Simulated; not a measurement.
## Run times of several calculations on ZrO2

Cell: 12 atoms, space group P2_1/c, a = 5.120 Å, b = 5.216 Å, c = 5.281 Å, α = 90.00°, β = 99.01°, γ = 90.00°.

All runs are DFT with the program on 1 thread of Intel Xeon Platinum 8375C CPU @ 2.90GHz (Ice Lake) (x86_64; 16 cores open to the job, memory cap 3.0 GiB, no GPU), a shared host.

(1) Rank the runs by wall time, shortest first.
A. single point at relaxed positions, r2SCAN, gradients read without the response of the cores, 500 eV, 4×4×4 k-points, smearing 0.02 eV
B. single point, PBE, gradients read without the response of the cores, 420 eV, 4×4×4 k-points, smearing 0.02 eV
C. single point at relaxed positions, PBE with spin–orbit coupling, gradients read without the response of the cores, 420 eV, 4×4×4 k-points, smearing 0.02 eV
D. relaxation of the ions, PBE, gradients read without the response of the cores, 420 eV, 4×4×4 k-points, smearing 0.02 eV

## Answers

(1) B (17 s, 0.56 GiB), A (31 s, 0.83 GiB), D (68 s, 0.58 GiB), C (2 min, 1.2 GiB).
